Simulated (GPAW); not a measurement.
HfS:

```
CELL_PARAMETERS angstrom
3.38520 0.00000 0.00000
-1.69260 2.93167 0.00000
0.00000 0.00000 3.42924
ATOMIC_POSITIONS crystal
Hf 0.00000 0.00000 0.00000
S 0.66667 0.33333 0.50000
```

The cell comes from a database or a generator and needn't be the stable form of this composition.

```yaml
Program: GPAW 26.7.0
Task: single point
Functional: PBE
Potentials_or_basis: GPAW PAW data sets (gpaw-data 1.2.1)
Cutoff: 600 eV
Basis: pw
k_mesh: 9 × 9 × 8
Occupations: fermi-dirac, width 0.05 eV
Spin: no spin polarisation
```

On this cell: pressure 2.6 GPa; largest force under 0.003 eV/Å; band gap on the k mesh none (metal or under the smearing width).

The same run follows on a disturbed copy (atoms moved at random, drawn with an rms of 0.05 Å):

```
Hf S
1.0
     3.38520    0.00000    0.00000
    -1.69260    2.93167    0.00000
     0.00000    0.00000    3.42924
Hf S
1 1
Cartesian
  -0.0221 0.0069 0.0206
  1.6799 0.9885 1.7624
```

Problem. What does the disturbed cell give?

Solution. The energy (extrapolated to zero smearing) moves by +2.1 meV/atom; pressure 2.7 GPa; largest force 0.283 eV/Å; band gap on the k mesh none (metal or under the smearing width).

Forces in eV/Å, atoms in the order of the input:
```
Hf   0.095  0.043  0.263
S   -0.095 -0.043 -0.263
```

Stress tensor (GPa, compression positive):
```
 2.30 -0.23  0.05
-0.23  2.51  0.02
 0.05  0.02  3.19
```

Time and hardware: of two timed runs behind this (PBE single point; inputs of 2 atoms), the shorter needed 15 s of wall time and the longer 71 s, on one thread of Arm Neoverse V2. The hosts were shared with other jobs.
